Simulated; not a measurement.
## Zone-centre phonons of AlP at 5 GPa: input and output

Computed with DFT PBEsol, scalar-relativistic, plane waves, PAW.

Launched with:
```bash
dft run input.yaml --threads 1 --pin off --max-ram 3072MiB --backend cpu --events-out ev --progress --plain --runs-dir out
```

Input (bare energies are in eV):
```yaml
crystal:
  lattice:
    - [3.7944238345, 0.0, 0.0]
    - [-1.8972119173, 3.2860674334, 0.0]
    - [0.0, 0.0, 6.23377657]
  atoms:
    - { symbol: Al, position: [0.3333333333, 0.6666666667, 0.0002215665] }
    - { symbol: Al, position: [0.6666666667, 0.3333333333, 0.5002215665] }
    - { symbol: P, position: [0.3333333333, 0.6666666667, 0.3747784335] }
    - { symbol: P, position: [0.6666666667, 0.3333333333, 0.8747784335] }
basis:
  ecutwfc: 420
kpoints:
  mp_grid: { grid: [12, 12, 6] }
hamiltonian:
  xc: pbesol
scf:
  occupations: { method: fixed }
output:
  eigenvalues: true
phonons:
  method: dfpt
  dielectric: true
  rigid_motions: translations
  eigenvectors: true
```

The end of the output:
```
--- Phonons (Γ-DFPT): 4 representative perturbations + reference, on 242 of 864 k-points (Σ response iterations 12) ---
  k mesh reduced under 2 symmetry operations, with k and −k counted as one. Each operation leaves every solved perturbation unchanged. A smaller set is not considered because the run solves the response ...
  ASR residual: 8.207e-5 → 0.000e0 eV/Å²; symmetrization residual: 8.801e-5 eV/Å²
  ASR residual per site (eV/Å²): 1.50e-5 1.50e-5 8.21e-5 8.21e-5
  Γ frequencies (cm⁻¹): 0.00 0.00 0.00 87.70 87.70 338.29 426.16 450.40 450.40 455.24 460.45 460.45
  ε∞ (high-frequency dielectric tensor):
        8.241063     0.000000     0.000000
        0.000000     8.241063     0.000000
        0.000000     0.000000     8.639363
  ε⁰ (static dielectric tensor: ions relaxed, cell fixed):
       10.149734     0.000000     0.000000
        0.000000    10.149734    -0.000000
        0.000000    -0.000000    10.924189
  ε⁰ − ε∞ (ionic part):
        1.908672     0.000000     0.000000
        0.000000     1.908672    -0.000000
        0.000000    -0.000000     2.284826
  softest optical mode at Γ: 87.70 cm⁻¹; the repairs (sum rule, projections) moved no ω² at Γ by more than (3.37 cm⁻¹)²
  Born effective charges Z* (e; rows j = field, columns β = displacement):
    site 0:
         2.14680    0.00000    0.00000
         0.00000    2.14680    0.00000
         0.00000    0.00000    2.32224
    site 1:
         2.14680    0.00000    0.00000
         0.00000    2.14680    0.00000
         0.00000    0.00000    2.32224
    site 2:
        -2.14680   -0.00000   -0.00000
        -0.00000   -2.14680   -0.00000
        -0.00000   -0.00000   -2.32224
    site 3:
        -2.14680   -0.00000   -0.00000
        -0.00000   -2.14680    0.00000
        -0.00000   -0.00000   -2.32224
  Z* charge neutrality: 1.573e-3 e pre-enforcement
  solved inside a basis spanned on kpoints, on 12×12×6 k-points, its susceptibility summed on 16×16×8: ε∞ is read to err by 2.7e-2, Z* by 1.1e-2 e (field_mesh: kpoints solves on kpoints); Z* is corrected for ...
  optical modes at Γ without the LO–TO term, one row a degenerate level:
      ω (cm⁻¹) modes IR ((D/Å)²/amu)
         87.70      2             0.0000
        338.29      1             0.0000
        426.16      1             0.0000
        450.40      2             0.0000
        455.24      1            17.2560
        460.45      2            29.4944
  optical modes at Γ + LO–TO along q̂ = [1.0000, 0.0000, 0.0000]:
      ω (cm⁻¹) modes IR ((D/Å)²/amu)
         87.70      2             0.0000
        338.29      1             0.0000
        426.16      1             0.0000
        450.40      2             0.0000
        455.24      1            17.2560
        460.45      1            14.7472
        511.00      1            14.7472
  optical modes at Γ + LO–TO along q̂ = [0.0000, 1.0000, 0.0000]:
      ω (cm⁻¹) modes IR ((D/Å)²/amu)
         87.70      2             0.0000
        338.29      1             0.0000
        426.16      1             0.0000
        450.40      2             0.0000
        455.24      1            17.2560
        460.45      1            14.7472
        511.00      1            14.7472
  optical modes at Γ + LO–TO along q̂ = [0.0000, 0.0000, 1.0000]:
      ω (cm⁻¹) modes IR ((D/Å)²/amu)
         87.70      2             0.0000
        338.29      1             0.0000
        426.16      1             0.0000
        450.40      2             0.0000
        460.45      2            29.4944
        511.91      1            17.2560
```

The run took 2.7 min on 1 thread of AMD EPYC 7R43 64-Core Processor (Zen 3), with other jobs on the host, peak memory 1.2 GiB.

Other phases may be more stable at this pressure.

This wurtzite form isn't the usual stable structure of the compound at low pressure.